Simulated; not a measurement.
SnAs:

```
Sn As
1.0
     0.00000    2.84050    2.84050
     2.84050    0.00000    2.84050
     2.84050    2.84050    0.00000
Sn As
1 1
Direct
  0.00000 0.00000 0.00000
  0.50000 0.50000 0.50000
```

```yaml
Program: an electronic-structure code
Task: relaxation of cell and atoms
Functional: BLYP
Dispersion: D3(BJ)
Potentials_or_basis: all-electron LAPW, scalar-relativistic
Basis_error_allowed: 0.001 eV/atom
k_mesh: 8 × 8 × 8
Occupations: fermi-dirac, width 0.05 eV
Spin: no spin polarisation
```

At the start: volume 22.92 Å³/atom.

Problem. Where does the relaxation end?

Solution. Over 5 steps the energy falls by 9.7 meV/atom and the volume is 23.93 Å³/atom (+4.4 %); space group Fm-3m (No. 225, to 0.05 Å).

The path:
| step | energy change (eV) | largest force (eV/Å) | volume (Å³) |
| --- | --- | --- | --- |
| 1 | 0.0000 | 0.0000 | 45.84 |
| 2 | -0.0050 | 0.0000 | 49.77 |
| 3 | -0.0193 | 0.0000 | 48.02 |
| 4 | -0.0194 | 0.0000 | 47.86 |
| 5 | -0.0194 | 0.0000 | 47.86 |

Final structure:
```
Sn As
1.0
     0.00000    2.88178    2.88178
     2.88178    0.00000    2.88178
     2.88178    2.88178    0.00000
Sn As
1 1
Direct
  0.00000 0.00000 0.00000
  0.50000 0.50000 0.50000
```

Timing: the BLYP+D3(BJ) cell relaxation behind this (2 atoms in its input) took 29 s of wall time on one thread of Arm Neoverse V1, with a peak memory of 0.32 GiB. Command: `dft run input.yaml --threads 1 --pin off --max-ram 3072MiB --backend cpu --events-out ev --progress --plain --runs-dir out`. The host was shared with other jobs. The program was a development build.
